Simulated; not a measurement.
## InP: a jump of Na

Level of theory: DFT PBE, scalar-relativistic, plane waves, PAW. (420 eV cutoff, 3×3×3 k-mesh, Gaussian smearing of 0.02 eV, no spin polarisation)

Host crystal, relaxed:

```yaml
crystal:
  lattice:
    - [0.00000, 2.97989, 2.97989]
    - [2.97989, 0.00000, 2.97989]
    - [2.97989, 2.97989, 0.00000]
  atoms:
    - { symbol: In, position: [0.00000, 0.00000, 0.00000] }
    - { symbol: P, position: [0.25000, 0.25000, 0.25000] }
```

In a supercell of 16 host sites with charge +1, interstitial Na hops to an equivalent place, moving 4.19 Å between the relaxed ends. Climbing-image nudged elastic band at fixed cell with images 0 (start) to 6 (end), the path measured over all atoms, converged to 0.05 eV/Å; the order of the saddle wasn't checked, and the small cell leaves errors of about a tenth of an eV.

Supercell rows in host cell vectors: 0 -2 2; 0 -2 0; 2 -2 0. Na was set at (0.500, 0.500, 0.500) of the host cell.

At the relaxed start Na has 4 P at 2.62 Å, 6 In at 3.06 Å.

(1) How high is the barrier, and where does the atom pass?

## Answers

(1) 0.94 eV at image 2, where Na has 3 P at 2.57 Å, 3 In at 2.69 Å.

Cost: 1 run of about 20 core-minutes, on AMD EPYC 9R45 (Zen 5) (shared hosts).